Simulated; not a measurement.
Crystal: ZrS.

```
Zr S
1.0
     0.00000    2.62500    2.62500
     2.62500    0.00000    2.62500
     2.62500    2.62500    0.00000
Zr S
1 1
Direct
  0.00000 0.00000 0.00000
  0.50000 0.50000 0.50000
```

Base run:

- Program: an electronic-structure code
- Functional: LDA
- Potentials or basis: all-electron LAPW, scalar-relativistic
- Cutoff: 211 eV (chosen from the basis error)
- Basis error allowed: 0.001 eV/atom
- k mesh: 9 × 9 × 9
- Occupations: fermi-dirac, width 0.05 eV
- Spin: no spin polarisation

Its results: pressure -9.1 GPa.

The run is repeated on the same cell with these changes: functional from LDA to r2SCAN. What comes out?

Pressure -2.0 GPa.

Timing: of two timed runs behind this (inputs of 2 atoms), the shorter needed 13 s of wall time and the longer 18 s, on one thread of Arm Neoverse V1. The hosts were shared, and the program was a development build.
